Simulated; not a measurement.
**NbInS2: what the smearing entropy tells about the Fermi level**

Method: DFT PBE, scalar-relativistic, plane waves, PAW.

```
Nb In S
1.0
     3.33886    0.00000    0.00000
    -1.66943    2.89154    0.00000
     0.00000    0.00000    8.74561
Nb In S
1 1 2
Direct
  0.66667 0.33333 0.50000
  0.33333 0.66667 0.00000
  0.33333 0.66667 0.67895
  0.33333 0.66667 0.32105
```

| Item | Value |
| --- | --- |
| plane-wave cutoff | 420 eV |
| Γ-centred k-mesh | 15×15×6 |
| spin treatment | unpolarised |

The same metal under several smearings of width σ, on one mesh. F is the free energy, TS the smearing's entropy term for the cell of 4 atoms, and E = F + TS. Gaussian occupations are ½ erfc[(ε − μ)/σ], and N counts both spins.

| rule | σ (eV) | F − F(narrowest) (meV/atom) | TS (meV/cell) |
| --- | --- | --- | --- |
| Fermi–Dirac | 0.01 | -0.057 | 0.564 |
| Fermi–Dirac | 0.02 | -0.279 | 2.371 |
| Gaussian | 0.01 | 0.000 | 0.076 |
| Gaussian | 0.05 | -0.264 | 2.308 |
| Gaussian | 0.1 | -1.080 | 8.306 |
| Gaussian | 0.2 | -4.049 | 30.810 |

Task: For a density of states N (both spins) that is flat over the smeared range, TS = Nσ²/2 (Gaussian) and (π²/3)Nσ² (Fermi–Dirac). What N does each run give?

Result:
| rule | σ (eV) | N (states/eV a cell) |
| --- | --- | --- |
| Fermi–Dirac | 0.01 | 1.71 |
| Fermi–Dirac | 0.02 | 1.80 |
| Gaussian | 0.01 | 1.52 |
| Gaussian | 0.05 | 1.85 |
| Gaussian | 0.1 | 1.66 |
| Gaussian | 0.2 | 1.54 |

Equal entropy needs σ_Gauss = π√(2/3) σ_FD = 2.57 σ_FD, so a Fermi–Dirac width acts like a Gaussian one 2.57 times as large. At moderate widths N lies between 1.54 and 1.85. The drift shows structure in the density of states within the smeared window (a rise with width points to a dip at the Fermi level, a fall to a peak or a steep flank), or a mesh too coarse for the narrower widths. At the narrowest widths only the few mesh levels within σ of μ count, so N can scatter there.

Task: To second order F = E0 − TS/2 and E = E0 + TS/2. How well does E0 = (E + F)/2 undo the smearing?

Result:
| rule | σ (eV) | F − E0(narrowest) (meV/atom) | (E + F)/2 − E0(narrowest) (meV/atom) |
| --- | --- | --- | --- |
| Fermi–Dirac | 0.01 | -0.07 | 0.00 |
| Fermi–Dirac | 0.02 | -0.29 | 0.01 |
| Gaussian | 0.01 | -0.01 | 0.00 |
| Gaussian | 0.05 | -0.27 | 0.01 |
| Gaussian | 0.1 | -1.09 | -0.05 |
| Gaussian | 0.2 | -4.06 | -0.21 |

At Gaussian 0.2 eV the free energy is off by -4.06 meV/atom and the mean by -0.21. What remains is of order σ⁴ plus the mesh error of the narrowest run, which is no exact reference. Forces and stress are derivatives of F, not of E0, so they keep the σ² error.

7 further runs of this set aren't shown, and 5 didn't finish or converge.

Cost: 6 timed runs behind this (PBE single point; inputs of 4 atoms) took 4.5 to 5.9 s of wall time each (median 4.7 s), on 2 threads (processor not recorded). The program was a development build.
